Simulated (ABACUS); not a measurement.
ZrO2:

```xyz
3
Lattice="0.0000 2.5451 2.5451 2.5451 0.0000 2.5451 2.5451 2.5451 0.0000" Properties=species:S:1:pos:R:3 pbc="T T T"
Zr    0.0000    0.0000    0.0000
O     3.8176    3.8176    3.8176
O     1.2725    1.2725    1.2725
```

Measurements of this composition are mostly on another form, of space group No. 14.

| Item | Value |
| --- | --- |
| Program | ABACUS 3.10.1 |
| Task | relaxation of cell and atoms |
| Functional | LDA |
| Potentials or basis | GBRV ultrasoft 1.5 LDA |
| Cutoff | 544 eV |
| Density cutoff | 4354 eV |
| Basis | plane waves |
| k mesh | 7 × 7 × 7 |
| Occupations | fermi-dirac, width 0.05 eV |
| Spin | no spin polarisation |

At the start: pressure -9.1 GPa; volume 10.99 Å³/atom.

Q: How do energy, volume and symmetry change on relaxing?

A: Over 12 steps the energy falls by 11.2 meV/atom and the volume is 10.60 Å³/atom (-3.5 %); space group Fm-3m (No. 225, to 0.05 Å).

Step by step:
```
step  energy change (eV)  largest force (eV/Å)  pressure (GPa)  volume (Å³)
   1              0.0000                0.0000           -9.10        32.97
   2             -0.0106                0.0000           -7.63        32.77
   3             -0.0250                0.0000           -4.84        32.39
   4             -0.0333                0.0000           -1.05        31.92
   5             -0.0299                0.0000            3.19        31.43
   6             -0.0302                0.0000            3.05        31.45
   7             -0.0308                0.0000            2.76        31.48
   8             -0.0316                0.0000            2.34        31.53
   9             -0.0324                0.0000            1.82        31.59
  10             -0.0331                0.0000            1.23        31.65
  11             -0.0335                0.0000            0.58        31.73
  12             -0.0337                0.0000           -0.09        31.81
```

Final structure:
```
Zr O
1.0
     0.00000    2.51475    2.51475
     2.51475    0.00000    2.51475
     2.51475    2.51475    0.00000
Zr O
1 2
Direct
  0.00000 0.00000 0.00000
  0.75000 0.75000 0.75000
  0.25000 0.25000 0.25000
```

Caveat: there are fewer bands than atomic start orbitals, so a level may be missed at k points of high symmetry.

Cost: the LDA cell relaxation behind this (3 atoms in its input) needed 4.3 min of wall time on 4 MPI ranks of AMD EPYC 7R43 (Zen 3). The host was shared, so the time is rough.
